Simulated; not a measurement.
A plane-wave DFT run (scalar-relativistic PAW potentials unless the input names others): input and command.

```yaml
crystal:
  lattice:
    - [0.0, 0.0, 5.1427755772]
    - [1.0e-10, 5.4944476051, 0.0]
    - [-4.7583312058, -2.7472238025, 0.0]
  atoms:
    - { symbol: Al, position: [0.9702775438, 0.7288774784, 0.3333333333], spin: 0.2 }
    - { symbol: Al, position: [0.9702775438, 0.3333333333, 0.7288774784], spin: 0.2 }
    - { symbol: Al, position: [0.9702775438, -0.0622108117, -0.0622108117], spin: 0.2 }
    - { symbol: Ga, position: [0.6349978007, 0.3333333333, 0.3333333333], spin: 0.2 }
    - { symbol: Ga, position: [0.470353977, 1.0, 0.6666666667] }
    - { symbol: Ga, position: [0.470353977, 0.6666666667, 1.0] }
    - { symbol: Al, position: [0.1606762484, 0.3333333333, 0.3333333333], spin: 0.2 }
    - { symbol: "N", position: [0.1038711505, 1.0, 0.6666666667] }
    - { symbol: "N", position: [0.1038711505, 0.6666666667, 1.0] }
    - { symbol: "N", position: [0.6180810316, 0.7112593254, 0.3333333333] }
    - { symbol: "N", position: [0.6180810316, 0.3333333333, 0.7112593254] }
    - { symbol: "N", position: [0.6180810316, -0.0445926587, -0.0445926587] }
  host:
    lattice:
      - [3.1722208039, 0.0, 0.0]
      - [-1.5861104019, 2.7472238026, 0.0]
      - [0.0, 0.0, 5.1427755772]
    atoms:
      - { symbol: Al, position: [0.0, 0.0, 0.9992953879] }
      - { symbol: Ga, position: [0.6666666667, 0.3333333333, 0.4972710442] }
      - { symbol: "N", position: [0.6666666667, 0.3333333333, 0.1116634289] }
      - { symbol: "N", position: [0.0, 0.0, 0.628170149] }
total_charge: -1
basis:
  ecutwfc: 420
  xc_grid: 2
kpoints:
  mp_grid: { grid: [2, 2, 2], shift: [0.0, 0.0, 0.0] }
hamiltonian:
  xc: pbe
scf:
  occupations: { method: gaussian, width: 0.01 }
  mixing: { algorithm: anderson, beta: 0.005, ndim: 1 }
  max_iter: 100
output:
  forces: true
  eigenvalues: true
magnetization:
  spin_polarized: true
```

```bash
dft run input.yaml --threads 4 --pin off --max-ram 10240MiB --backend cpu --events-out ev --progress --plain --runs-dir out
```

Abridged log:
```
Pseudopotentials: kind: paw
Pseudopotential: Al, paw, valence charge 3, recommended cutoff 420 eV (normal)
Pseudopotential: Ga, paw, valence charge 13, recommended cutoff 420 eV (normal)
Pseudopotential: N, paw, valence charge 5, recommended cutoff 420 eV (normal)
Functional definition: PBE
Crystal: 12 atoms, lattice volume = 134.455 Å³
Basis set: ecut = 420 eV, 2651 PW (Γ), exchange–correlation on 72×80×80 points (8 copies of the dense FFT grid, shifted against one another)
Bands: 51, of which v1, the nominal top of the filled ones, is band 39 counted from 1 (38 counted from 0)
Symmetry: 6 space group operations
Space group: P31m (ITA 157), of the structure as read, at distance tolerance 5.1e-5 Å
Magnetic group: BNS 157.53 (UNI 1283), of the structure as read, at distance tolerance 5.1e-5 Å
k-points: 4 of 8
Initial density: superposition of atomic densities (chi_scale 0.1, normalization cell, long waves kept (reshape's long-wave potential 0.12 eV rms))
Starting moments: Σ|m| = 1 μB on 5 of 12 sites
Initial wavefunctions: pseudopotential atomic-orbital guess
Functional: x = pbe(κ = 0.804, μ = 0.21951497), c = pbe(β = 0.06672455)
SCF iter   1: F=—  HF=-15414.566251 eV  |F-HF|=—  |Δ(HF+E_count)|=         —  Δρ=4.75e-2 (↑4.75e-2 ↓4.73e-2) dr2=1.67e1  dr2_m=9.20e-2  M=0.250 μB ∫|m|=0.265 μB  β_m=0.01  ethr=3.10e-3  ⟨swp⟩=6.2  Hψ=1576  notcnv=0  defer=8
spin=Collinear: Resta preconditioning applied to the charge; magnetization (m = ρ↑ − ρ↓) channel mixes plain (no charge-response kernel on spin).
SCF iter   2: F=—  HF=-15414.498820 eV  |F-HF|=—  |Δ(HF+E_count)|=   6.74e-2  Δρ=4.72e-2 (↑4.72e-2 ↓4.69e-2) dr2=1.65e1  dr2_m=9.11e-2  M=0.250 μB ∫|m|=0.265 μB  β_m=0.01  ethr=3.10e-3  ⟨swp⟩=1.0  Hψ=472  notcnv=0  defer=8
SCF iter   3: F=—  HF=-15414.432634 eV  |F-HF|=—  |Δ(HF+E_count)|=   6.62e-2  Δρ=4.68e-2 (↑4.68e-2 ↓4.66e-2) dr2=1.62e1  dr2_m=9.02e-2  M=0.250 μB ∫|m|=0.265 μB  β_m=0.01  ethr=3.10e-3  ⟨swp⟩=1.0  Hψ=357  notcnv=0  defer=8
SCF iter   4: F=—  HF=-15414.367420 eV  |F-HF|=—  |Δ(HF+E_count)|=   6.52e-2  Δρ=4.65e-2 (↑4.65e-2 ↓4.63e-2) dr2=1.60e1  dr2_m=8.93e-2  M=0.250 μB ∫|m|=0.265 μB  β_m=0.01  ethr=3.10e-3  ⟨swp⟩=1.0  Hψ=357  notcnv=0  defer=8
SCF iter   5: F=—  HF=-15414.303132 eV  |F-HF|=—  |Δ(HF+E_count)|=   6.43e-2  Δρ=4.62e-2 (↑4.62e-2 ↓4.59e-2) dr2=1.58e1  dr2_m=8.85e-2  M=0.250 μB ∫|m|=0.265 μB  β_m=0.01  ethr=3.10e-3  ⟨swp⟩=1.0  Hψ=357  notcnv=0  defer=8
SCF iter   6: F=—  HF=-15414.239729 eV  |F-HF|=—  |Δ(HF+E_count)|=   6.34e-2  Δρ=4.58e-2 (↑4.58e-2 ↓4.56e-2) dr2=1.56e1  dr2_m=8.76e-2  M=0.250 μB ∫|m|=0.265 μB  β_m=0.01  ethr=3.10e-3  ⟨swp⟩=1.0  Hψ=357  notcnv=0  defer=8
SCF iter   7: F=—  HF=-15414.177185 eV  |F-HF|=—  |Δ(HF+E_count)|=   6.25e-2  Δρ=4.55e-2 (↑4.55e-2 ↓4.53e-2) dr2=1.54e1  dr2_m=8.68e-2  M=0.250 μB ∫|m|=0.265 μB  β_m=0.01  ethr=3.10e-3  ⟨swp⟩=1.0  Hψ=357  notcnv=0  defer=8
SCF iter   8: F=—  HF=-15414.115477 eV  |F-HF|=—  |Δ(HF+E_count)|=   6.17e-2  Δρ=4.52e-2 (↑4.52e-2 ↓4.50e-2) dr2=1.52e1  dr2_m=8.59e-2  M=0.250 μB ∫|m|=0.264 μB  β_m=0.01  ethr=3.10e-3  ⟨swp⟩=1.0  Hψ=357  notcnv=0  defer=8
   ...
SCF iter  64: F=—  HF=-15409.730700 eV  |F-HF|=—  |Δ(HF+E_count)|=   6.61e-2  Δρ=1.65e-3 (↑1.65e-3 ↓1.46e-3) dr2=1.77e-2  dr2_m=7.68e-5  M=1.000 μB ∫|m|=1.019 μB  ethr=1.30e-6  ⟨swp⟩=7.8  Hψ=2653  notcnv=0
SCF iter  65: F=—  HF=-15409.726260 eV  |F-HF|=—  |Δ(HF+E_count)|=   4.44e-3  Δρ=2.96e-4 (↑2.96e-4 ↓2.67e-4) dr2=6.17e-4  dr2_m=1.49e-5  M=1.000 μB ∫|m|=1.020 μB  ethr=1.30e-6  ⟨swp⟩=6.0  Hψ=2139  notcnv=0
SCF iter  66: F=—  HF=-15409.726035 eV  |F-HF|=—  |Δ(HF+E_count)|=   2.25e-4  Δρ=9.64e-5 (↑9.64e-5 ↓7.17e-5) dr2=3.89e-5  dr2_m=6.89e-7  M=1.000 μB ∫|m|=1.021 μB  ethr=8.02e-7  ⟨swp⟩=4.9  Hψ=2032  notcnv=0
SCF iter  67: F=—  HF=-15409.726027 eV  |F-HF|=—  |Δ(HF+E_count)|=   8.66e-6  Δρ=2.35e-5 (↑2.35e-5 ↓2.08e-5) dr2=3.97e-6  dr2_m=9.43e-8  M=1.000 μB ∫|m|=1.021 μB  ethr=5.05e-8  ⟨swp⟩=3.5  Hψ=1297  notcnv=0
SCF iter  68: F=—  HF=-15409.726026 eV  |F-HF|=—  |Δ(HF+E_count)|=   8.83e-7  Δρ=1.11e-5 (↑1.11e-5 ↓8.01e-6) dr2=5.10e-7  dr2_m=1.15e-8  M=1.000 μB ∫|m|=1.021 μB  ethr=5.15e-9  ⟨swp⟩=2.8  Hψ=1220  notcnv=0
SCF iter  69: F=—  HF=-15409.726026 eV  |F-HF|=—  |Δ(HF+E_count)|=   1.21e-7  Δρ=2.94e-6 (↑2.94e-6 ↓2.08e-6) dr2=4.78e-8  dr2_m=1.61e-9  M=1.000 μB ∫|m|=1.021 μB  ethr=1.30e-10  ⟨swp⟩=2.6  Hψ=1472  notcnv=0
SCF iter  70: F=-15409.726026 eV  HF=-15409.726026 eV  |F-HF|=6.26e-10  |Δ(HF+E_count)|=   1.20e-8  Δρ=3.20e-7 (↑2.48e-7 ↓3.20e-7) dr2=5.58e-10  dr2_m=1.87e-11  M=1.000 μB ∫|m|=1.021 μB  ethr=6.21e-11  ⟨swp⟩=2.0  Hψ=1149  notcnv=0
SCF iter  71: F=-15409.726026 eV  HF=-15409.726026 eV  |F-HF|=6.29e-10  |Δ(HF+E_count)|=  3.64e-12  Δρ=3.22e-7 (↑2.49e-7 ↓3.22e-7) dr2=5.65e-10  dr2_m=1.89e-11  M=1.000 μB ∫|m|=1.021 μB  ethr=1.00e-12  ⟨swp⟩=1.1  Hψ=1184  notcnv=0
SCF 1 converged in 71 iterations: F = -15409.726026 eV  dr2 = 5.65e-10
SCF converged after 71 iterations
Magnetization: 1.0000 μB (39.0000 up, 38.0000 down)
Absolute magnetization: 1.0214 μB (∫|ρ↑−ρ↓|, with the PAW one-centre terms)
Spin contamination: 0.0034 ħ² per cell (⟨S²⟩ above its minimum at these occupations)
Per-site moments (μB) at R_I (Å): [(0.01757416, 0.74821417), (0.01757416, 0.74821417), (0.01757416, 0.74821417), (-0.00019874, 0.85730546), (0.00104354, 0.77642200), (0.00104354, 0.77642200), (0.14232112, 0.98327465), (0.06364391, 0.75128982), (0.06364391, 0.75128982), (0.02103686, 0.74821417), (0.02103686, 0.74821417), (0.02103686, 0.74821417)]
Free energy (F): -15409.726026 eV
Harris-Foulkes:  -15409.726026 eV  (|F-HF|=6.29e-10)
Internal energy: -15409.726026 eV  (E = F + TS)
E sigma→0 (E₀):  -15409.726026 eV
Fermi energy:    11.021969 eV
--- Forces (eV/Å), atoms counted from 1 ---
  atom   1  Al     0.00000000    -0.00103390    -0.00479341
  atom   2  Al     0.00089538     0.00051695    -0.00479341
  atom   3  Al    -0.00089538     0.00051695    -0.00479341
  atom   4  Ga     0.00000000     0.00000000     0.00615201
  atom   5  Ga     0.00000000     0.00000000     0.00007721
  atom   6  Ga     0.00000000     0.00000000     0.00007721
  atom   7  Al     0.00000000     0.00000000    -0.00301229
  atom   8  N      0.00000000     0.00000000     0.01420648
  atom   9  N      0.00000000     0.00000000     0.01420648
  atom  10  N      0.00000000     0.00653314    -0.00581698
  atom  11  N     -0.00565786    -0.00326657    -0.00581698
  atom  12  N      0.00565786    -0.00326657    -0.00581698
```

One setting here is unusual or wrong in general: mixing far too weak (scf.mixing: not typed → {"algorithm": "anderson", "beta": 0.005, "ndim": 1}). For this cell it did little harm to the result: the run converged in 71 SCF iterations with an energy at zero smearing within 0.01 meV/atom of the reference's, largest force 0.014 eV/Å, no gap on the mesh. A reference run on usual settings, whose relaxation ended at this geometry, converged, and the end of its own relaxation has largest force 0.014 eV/Å, no gap on the mesh.

Time: 25 s on 4 threads of Intel(R) Xeon(R) Processor @ 2.50GHz (Skylake/Cascade Lake), on a shared host, peak memory 0.54 GiB.